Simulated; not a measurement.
## Equation of state of As2Ru and its gap

A database entry relaxed whole under r2SCAN (Pnnm):

```
CELL_PARAMETERS angstrom
5.43365 0.00000 0.00000
0.00000 6.20048 0.00000
0.00000 0.00000 3.00091
ATOMIC_POSITIONS crystal
As 0.17085 0.36674 0.00000
As 0.82915 0.63326 0.00000
As 0.67085 0.13326 0.50000
As 0.32915 0.86674 0.50000
Ru 0.00000 0.00000 0.00000
Ru 0.50000 0.50000 0.50000
```

The cell was scaled uniformly, its shape held, and the atoms relaxed at each volume with plane-wave PAW DFT (r2SCAN, 500 eV, 6×6×10 Γ-centred mesh, fermi-dirac occupations of width 0.020 eV; no spin, no spin-orbit coupling). One row is withheld.

| volume (Å³/atom) | energy over the lowest (meV/atom) | pressure (GPa) | gap over mesh and path (eV) |
| --- | --- | --- | --- |
| 15.840 | 35.4 | 11.92 | 0.64 |
| 16.177 | 15.1 | 7.47 | 0.67 |
| 16.514 | ? | ? | ? |
| 16.851 | 0.0 | 0.00 | 0.69 |
| 17.188 | 3.4 | -3.13 | 0.67 |
| 17.525 | 12.9 | -5.92 | 0.66 |
| 17.862 | 28.0 | -8.39 | 0.64 |

Task: Fit the pressures of the other rows to the third-order Birch-Murnaghan form.

Result: With f = [(V₀/V)^(2/3) − 1]/2 and P = 3B₀f(1 + 2f)^(5/2)[1 + 3(B₀′ − 4)f/2], least squares gives V₀ = 16.85 Å³ an atom, B₀ = 166 GPa and B₀′ = 4.8; the rows miss the fit by less than 0.01 GPa. The slope of the energies differs from these pressures by less than 0.05 GPa.

Task: How does the gap move with volume?

Result: It runs from 0.64 eV at the smallest volume to 0.64 eV at the largest, not along one parabola: a band edge changes its place in the zone on the way, so no one slope is given.

Task: What does the withheld row hold?

Result: The fit gives 3.52 GPa at 16.514 Å³; the run gave 3.52 GPa and 3.6 meV an atom. Its gap is 0.68 eV.

Caveats: the shape of the cell was held, so B₀ is an upper bound where the axes differ in stiffness; 0 K, fixed nuclei; the symmetry was kept, and this need not be the phase that is stable at 0 K; one mesh for all volumes; r2SCAN gaps lie as a rule under measured ones; no spin-orbit coupling, which narrows gaps of heavier elements; pressure is positive in compression.

Time and hardware: 8 timed runs behind this (inputs of 6 atoms) took 59 s to 1.9 min of wall time each (median 85 s), on 2 threads of Intel Xeon Platinum 8488C (Sapphire Rapids). Launch command: `dft run input.yaml --threads 2 --pin off --max-ram 5632MiB --backend cpu --events-out ev --progress --plain --runs-dir out`. The hosts were shared with other jobs. The program was a development build.
